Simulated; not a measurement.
# NaMgAs: energy from the work of forces and stress

```xyz
6
Lattice="4.4220 0.0000 0.0000 0.0000 4.4220 0.0000 0.0000 0.0000 7.1380" Properties=species:S:1:pos:R:3 pbc="T T T"
Na    2.2110    0.0000    4.6675
Na    0.0000    2.2110    2.4705
Mg    0.0000    0.0000    0.0000
Mg    2.2110    2.2110    0.0000
As    2.2110    0.0000    1.5946
As    0.0000    2.2110    5.5434
```

All numbers below come from DFT PBE, scalar-relativistic, plane waves, PAW.

Cutoff 420 eV; k points 6×6×4 on the computed 6-atom cell (Γ-centred); Gaussian smearing, width 0.02 eV; no spin polarisation.

At the start the stress (GPa, compression positive, xx yy zz yz xz xy) is -0.15 -0.15 0.09 0.00 0.00 0.00 and the forces (eV/Å) are Na1 (0.00, 0.00, -0.31); Na2 (0.00, 0.00, 0.31); Mg3 (0.00, 0.00, 0.00); Mg4 (0.00, 0.00, 0.00); As5 (0.00, 0.00, -0.22); As6 (0.00, 0.00, 0.22). Each variant moves atoms by u and then strains the cell by ε, so an atom ends at (r + u)(1 + ε); shears are tensor components, each standing twice in ε. The starting volume is 139.58 Å³.

Variant 1: strain (xx yy zz yz xz xy, %) -1.88 1.92 -0.27 0.00 0.00 0.41, moves (Å) Na1 (0.000, 0.000, 0.470); Na2 (0.000, 0.000, -0.147); Mg3 (0.000, 0.000, -0.222); Mg4 (0.000, 0.000, -0.161); As5 (0.000, 0.000, -0.137); As6 (0.000, 0.000, 0.196). There the stress is 5.85 2.51 3.03 0.00 0.00 -0.14 GPa and the forces (eV/Å) are Na1 (0.00, 0.00, -1.53); Na2 (0.00, 0.00, 0.30); Mg3 (0.00, 0.00, 1.92); Mg4 (0.00, 0.00, 1.76); As5 (0.00, 0.00, -0.48); As6 (0.00, 0.00, -1.97).

Variant 2: strain (xx yy zz yz xz xy, %) 4.21 4.21 1.21 0.00 0.00 0.00, moves (Å) Na1 (0.000, 0.000, 0.050); Na2 (0.000, 0.000, -0.050); As5 (0.000, 0.000, 0.015); As6 (0.000, 0.000, -0.015). There the stress is -3.63 -3.63 -2.29 0.00 0.00 0.00 GPa and the forces (eV/Å) are Na1 (0.00, 0.00, -0.34); Na2 (0.00, 0.00, 0.34); Mg3 (0.00, 0.00, 0.00); Mg4 (0.00, 0.00, 0.00); As5 (0.00, 0.00, -0.61); As6 (0.00, 0.00, 0.61).

Variant 3: strain (xx yy zz yz xz xy, %) 6.00 6.00 -3.00 0.00 0.00 0.00, moves (Å) Na1 (0.000, 0.000, -0.331); Na2 (0.000, 0.000, 0.331); As5 (0.000, 0.000, -0.279); As6 (0.000, 0.000, 0.279). There the stress is -1.07 -1.07 0.22 0.00 0.00 0.00 GPa and the forces (eV/Å) are Na1 (0.00, 0.00, 0.25); Na2 (0.00, 0.00, -0.25); Mg3 (0.00, 0.00, 0.00); Mg4 (0.00, 0.00, 0.00); As5 (0.00, 0.00, 0.73); As6 (0.00, 0.00, -0.73).

Variant 4: strain (xx yy zz yz xz xy, %) 0.09 0.09 -1.41 0.00 0.00 0.00, moves (Å) Na1 (0.000, 0.000, 0.016); Na2 (0.000, 0.000, -0.016); As5 (0.000, 0.000, 0.103); As6 (0.000, 0.000, -0.103). There the stress is -0.64 -0.64 0.00 0.00 0.00 0.00 GPa and the forces (eV/Å) are Na1 (0.00, 0.00, -0.30); Na2 (0.00, 0.00, 0.30); Mg3 (0.00, 0.00, 0.00); Mg4 (0.00, 0.00, 0.00); As5 (0.00, 0.00, -0.83); As6 (0.00, 0.00, 0.83).

**Question.** Estimate each change of free energy from forces and stresses by the trapezoid rule along the path (r + tu)(1 + tε), t from 0 to 1, and compare with the computed change.

**Answer.** The derivative of the energy along the path is −F·u(1 + tε) for the atoms and −V σ(1 + tε)⁻¹ : ε for the cell, with F, σ and V taken at t (σ positive in compression; 1 eV/Å³ = 160.2 GPa). Averaging t = 0 and t = 1 gives, in meV per atom:
```csv
variant,work on atoms,work on cell,sum,computed
1,159.2,5.4,164.6,164.1
2,7.5,26.4,34.0,35.5
3,18.6,11.7,30.3,46.7
4,19.3,0.2,19.5,19.5
```

The rule is exact for a quadratic energy surface and overshoots a term ct³ by c/2, so the difference between the last two columns measures the net anharmonic part along the path (terms of opposite sign can cancel, and the finite basis adds a little): 0 to 35 % here. The largest difference belongs to a path far outside the harmonic range.

Run times: 5 timed runs behind this (PBE single point; inputs of 6 atoms) needed 19 to 52 s of wall time each (median 21 s), on one thread (processor not recorded). Launch command: `dft run input.yaml --threads 1 --pin off --max-ram 1331MiB --backend cpu --events-out ev --progress --plain --runs-dir out`. The program was a development build.
